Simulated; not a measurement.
Debugging a calculation of CoO

The input below was meant for crystalline CoO, with PBE, plane waves and PAW.

```yaml
crystal:
  lattice:
    - [1.6022198417, 0.9250420569, 5.1329417806]
    - [-1.6022198417, 0.9250420569, 5.1329417806]
    - [0.0, -1.8500841138, 5.1329417806]
  atoms:
    - { symbol: Co, position: [0.99948773, 0.99948773, 0.99948773], spin: -2.27 }
    - { symbol: Co, position: [0.49949059, 0.49949059, 0.49949059], spin: 2.27 }
    - { symbol: O, position: [0.37549553, 0.37549553, 0.37549553], spin: -0.16 }
    - { symbol: O, position: [0.8755255, 0.8755255, 0.8755255], spin: 0.16 }
basis:
  ecutwfc: 420
kpoints:
  mp_grid: { grid: [12, 12, 12] }
hamiltonian:
  xc: pbe
scf:
  occupations: { method: gaussian, width: 0.01 }
  max_iter: 1
output:
  forces: true
  stress: true
  eigenvalues: true
  populations: true
magnetization:
  spin_polarized: true
```

Command:

```bash
dft run input.yaml --threads 1 --pin off --max-ram 2560MiB --backend cpu --events-out ev --progress --plain --runs-dir out
```

From the log (HF is the Harris–Foulkes energy, dr2 the density residual in eV):

```text
basis.fft_grid_basis auto: the FFT boxes are laid along the combinations [[1, 0, -1], [0, 1, -1], [0, 0, 1]] of the cell's own vectors, 3.204, 3.204 and 5.456 Å long. The dense box has 24×24×40 points. Along the cell's own vectors, as sized, it would have 40×40×40, 2.78 times as many. Of the 6 symmetry operations that the crystal satisfies within crystal.symmetry.tolerance (time reversal apart …
Pseudopotential: Co, paw, valence charge 17, recommended cutoff 420 eV (normal)
Pseudopotential: O, paw, valence charge 6, recommended cutoff 420 eV (normal)
Crystal: 4 atoms, lattice volume = 45.646 Å³
Basis set: ecut = 420 eV, 911 PW (Γ), FFT grids on a1−a3, a2−a3, a3, exchange–correlation on 48×48×80 points (8 copies of the dense FFT grid, shifted against one another)
Bands: 31, of which v1, the nominal top of the filled ones, is band 23 counted from 1 (22 counted from 0)
Symmetry: 6 space group operations
Space group: R3m (ITA 160), of the structure as read, at distance tolerance 3.6e-5 Å
k-points: 189 of 1728 (time reversal used)
Initial density: superposition of atomic densities
Starting moments: Σ|m| = 4.86 μB on 4 of 4 sites
Starting magnetic order: compensated ferrimagnet; no operation exchanges its spin sublattices
SCF iter   1: HF=-11381.591537 eV  Δρ=1.10e-1 (↑1.10e-1 ↓1.10e-1) dr2=1.55e1  dr2_m=5.09e-1  M=-0.001 μB ∫|m|=3.689 μB
spin=Collinear: Kerker preconditioning applied to the charge; magnetization (m = ρ↑ − ρ↓) channel mixes plain (no charge-response kernel on spin).
Error: did not converge after 1 iterations: dr2 = 1.55e1 (threshold 1.00e-7), under the density mixer `msr1`, which `scf.mixing.algorithm: auto` chose by the deck's other keys (type `scf.mixing.algorithm: msr1` to keep it); raise `scf.max_iter`, which need not help a stalled SCF …
```

**Question.** Why did this happen?

**Answer.** The fault is too few SCF iterations allowed. The limit came before the density residual met its threshold. The cure is a higher or no limit.

The change to the input:

```diff
 scf:
-  max_iter: 1
```

With the mended input the run converges and gives site moments (μB) Co -2.07, Co +2.07, O -0.14, O +0.14, a largest force of 0.140 eV/Å.

Time of the mended run: 52 s on 1 thread of Intel(R) Xeon(R) Platinum 8488C (Sapphire Rapids) (shared host), peak memory 0.73 GiB.

This zinc-blende form isn't the usual stable structure of the compound.